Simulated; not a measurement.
ZrPbO$_{3}$: the gap against volume

ZrPbO$_{3}$, Amm2, a = 4.135 Å, b = 5.894 Å, c = 6.022 Å. The structure is a COD entry; whether it is the stable form wasn't checked. The program: r2SCAN, PAW, 500 eV, Γ-centred 6×6×6 mesh on 5 atoms, Gaussian smearing 0.02 eV; no spin polarisation. Shape and atoms are relaxed at each volume; x = ln(V/V0) with V0 = 14.677 Å³/atom. The gap is read at the mesh points alone.

```tsv
x	gap y (eV)
-0.0619	3.089
-0.0305	3.108
0.0000	3.120
0.0296	?
0.0583	3.137
```

**Question.** Fit a straight line to the other rows, give the volume deformation potential of the gap and its pressure coefficient, and predict the missing gap. B0 = 130.6 GPa.

**Answer.** Means x = -0.008525, y = 3.1135; Σ(Δx)² = 0.007870, ΣΔxΔy = 0.003054; the slope is their ratio. y = 3.1168 + 0.38810 x. The slope is the deformation potential a = dE_g/d ln V = 0.39 eV, and dE_g/dP = −a/B0 = -2.97 meV/GPa. At x = 0.0296 the fit asked for gives 3.128 eV. The run gave 3.128 eV, the same to the digits shown.

Spin-orbit coupling is left out, which matters for the bands of heavy elements.

Cost: 5 runs of about 13 core-minutes in all, on Arm Neoverse V1 (shared hosts).